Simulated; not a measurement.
Theory: DFT r2SCAN, scalar-relativistic, plane waves, PAW.

Structure of Ga2AsP:

```
CELL_PARAMETERS angstrom
1.96483 1.13439 6.42050
-1.96483 1.13439 6.42050
0.00000 -2.26879 6.42050
ATOMIC_POSITIONS crystal
Ga 0.99761 0.99761 0.99761
Ga 0.50248 0.50248 0.50248
P 0.62505 0.62505 0.62505
As 0.12486 0.12486 0.12486
```

Settings: cutoff 500 eV, Γ-centred mesh 12×12×12 on the computed 4-atom cell, Gaussian smearing of 0.02 eV; no spin polarisation.

Levels along Γ–T–H2 | H0–L–Γ–S0 | S2–F–Γ, in eV from a zero inside the gap, sorted by energy at each point. Points in fractions of the primitive reciprocal vectors: Γ (0.000 0.000 0.000), T (-0.500 -0.500 -0.500), H2 (-0.500 -0.187 -0.813), H0 (-0.187 0.187 -0.500), L (0.000 0.000 -0.500), S0 (0.000 0.344 -0.344), S2 (-0.344 0.000 -0.656), F (-0.500 0.000 -0.500).
```tsv
point	k (1/Å, with 2π)	band 20	band 21	band 22	band 23	band 24	band 25	band 26
Γ	0.000	-2.08	-0.84	-0.73	-0.73	0.73	0.95	3.24
-	0.245	-1.97	-1.97	-0.95	-0.95	0.93	1.66	3.57
T	0.489	-1.82	-1.82	-1.20	-1.20	1.11	1.61	3.94
-	0.989	-3.51	-3.41	-2.61	-2.32	2.32	2.51	3.40
H2	1.489	-4.83	-4.56	-3.13	-2.93	2.02	2.21	4.80
H0	1.489	-4.83	-4.56	-3.13	-2.93	2.02	2.21	4.80
-	1.788	-4.66	-4.50	-3.34	-3.14	3.14	3.55	3.93
L	2.088	-4.21	-4.07	-3.16	-2.69	1.58	2.07	4.35
-	2.557	-4.23	-2.72	-1.98	-1.90	1.93	2.39	3.22
Γ	3.026	-2.08	-0.84	-0.73	-0.73	0.73	0.95	3.24
-	3.575	-4.57	-3.50	-2.99	-1.40	2.46	3.29	3.93
S0	4.125	-4.98	-4.47	-3.25	-2.90	1.77	3.17	3.91
S2	4.125	-4.98	-4.47	-3.25	-2.90	1.77	3.17	3.91
-	4.375	-4.38	-3.44	-3.18	-2.33	1.26	2.01	2.61
F	4.625	-3.63	-3.61	-1.99	-1.96	0.81	1.01	1.25
-	5.114	-4.11	-2.98	-1.52	-1.46	1.32	1.82	4.17
Γ	5.604	-2.08	-0.84	-0.73	-0.73	0.73	0.95	3.24
```

Time and hardware: a run of the r2SCAN single point behind this (4 atoms in its input) needed 11 min (wall time) on one thread of AMD EPYC (Zen 3), with a peak memory of 1.5 GiB. Launch command: `dft run input.yaml --threads 1 --pin off --max-ram 2560MiB --backend cpu --events-out ev --progress --plain --runs-dir out`. The host was shared with other jobs. The program was a development build.
